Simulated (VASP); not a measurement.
The system is SrSnO3.

```
Sn Sr O
1.0
     4.02540    0.00000    0.00000
     0.00000    4.02540    0.00000
     0.00000    0.00000    4.02540
Sn Sr O
1 1 3
Cartesian
  0.0000 0.0000 0.0000
  2.0127 2.0127 2.0127
  0.0000 0.0000 2.0127
  0.0000 2.0127 0.0000
  2.0127 0.0000 0.0000
```

```yaml
Program: VASP 6.6.1
Task: single point
Functional: PBE
Potentials_or_basis: VASP PAW PBE potentials, release 64 (Sn_d, Sr_sv, O)
Cutoff: 520 eV
k_mesh: 7 × 7 × 7
Occupations: fermi-dirac, width 0.05 eV
Spin: no spin polarisation
```

On this cell: pressure 10.5 GPa; largest force zero by symmetry; band gap on the k mesh 1.84 eV, indirect (least direct gap 2.64 eV).

The same run follows on a disturbed copy (atoms moved at random, drawn with an rms of 0.05 Å):

```
Sn Sr O
1.0
     4.02540    0.00000    0.00000
     0.00000    4.02540    0.00000
     0.00000    0.00000    4.02540
Sn Sr O
1 1 3
Cartesian
  -0.0058 -0.0052 0.0396
  2.0122 2.0488 1.9783
  -0.0012 0.0380 1.9974
  -0.0778 2.0396 0.0325
  1.9959 0.0119 -0.0268
```

**Question.** What changes?

**Answer.** The energy moves by +12.3 meV/atom; pressure 11.0 GPa; largest force 1.671 eV/Å; band gap on the k mesh 1.85 eV, indirect (least direct gap 2.63 eV).

Forces in eV/Å, atoms in the order of the input:
```
Sn  -0.198  0.817 -1.444
Sr   0.015 -0.128  0.212
O   -0.008 -0.003  1.338
O    0.098 -0.714 -0.096
O    0.093  0.028 -0.011
```

Stress tensor (GPa, compression positive):
```
10.66  0.08 -0.07
 0.08 10.88  0.06
-0.07  0.06 11.58
```

Caveats: spin-orbit coupling is left out, which moves the levels of the heavy elements; an odd mesh through Γ misses points on the zone boundary, where band edges often lie.

Cost: of two timed runs behind this (PBE single point; inputs of 5 atoms), the shorter took 22 s of wall time and the longer 3.4 min, on one MPI rank of AMD EPYC 9R45 (Zen 5). Launch command: `mpirun -np 1 vasp_std > vasp.out`. The hosts were shared with other jobs.
